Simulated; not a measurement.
Runs of the program on CuO (Tenorite). It takes space group C2/c (No. 15, monoclinic). The conventional cell has a = 4.684 Å, b = 3.423 Å, c = 5.129 Å, α = 90.00°, β = 99.54°, γ = 90.00°. Cu (site symmetry -1) has 4 O at 1.95 to 1.96 Å as nearest neighbours. O (site symmetry 2) is surrounded by 4 Cu at 1.95 to 1.96 Å.

| task | level | potentials or basis | cutoff (eV) | basis error allowed | pressure (GPa) | V0 of scaled cells (Å³/atom) | B0 (GPa) | largest force (eV/Å) |
| --- | --- | --- | --- | --- | --- | --- | --- | --- |
| band structure | PBE | all-electron LAPW, scalar-relativistic | 406 | 0.002 eV/atom | 5.7 | - | - | 0.26 |
| band structure | PBEsol | all-electron PAW datasets made for the crystal | 480 | - | (a) | - | - | (b) |
| equation of state | LDA | all-electron LAPW, scalar-relativistic | - | 0.002 eV/atom | - | 9.63 | (c) | - |
| equation of state | r2SCAN | all-electron LAPW, scalar-relativistic | - | 0.002 eV/atom | - | 10.06 | 188 | - |
| band structure | PBEsol | all-electron LAPW, non-relativistic | 406 | 0.002 eV/atom | -0.5 | - | - | 0.24 |
| band structure | r2SCAN | all-electron LAPW, scalar-relativistic | 406 | 0.002 eV/atom | -1.4 | - | - | 0.28 |
| equation of state | PBEsol | all-electron LAPW, scalar-relativistic | - | 0.001 eV/atom | - | 9.98 | 186 | - |
| band structure | LDA | all-electron LAPW, scalar-relativistic | 406 | 0.002 eV/atom | -9.5 | - | - | 0.46 |

Alike in all rows: no spin polarisation; cell as given; k mesh 10 × 10 × 5; smearing fermi-dirac 0.05 eV.

**Question.** Fill in the values left out.

**Answer.** (a) -2.7; (b) 0.36; (c) 208.

Caveats: the run has no spin polarisation; the cell was scaled at fixed shape and fractional positions, which overstates the stiffness of a crystal with free parameters, most of all of layers and chains (some runs).

Not every run made on this cell is shown here.

Wall times with 4 atoms in the input: PBEsol band structure (2 runs), 24 to 42 s each; PBE band structure, 39 s; LDA band structure, 39 s; r2SCAN band structure, 46 s; LDA equation of state, 2.8 min; r2SCAN equation of state, 3.2 min; PBEsol equation of state, 4.8 min. They ran on 2 threads of various AMD EPYC, Arm Neoverse and Intel Xeon processors. This isn't a like-for-like benchmark. The hosts were shared with other jobs. The program was a development build.
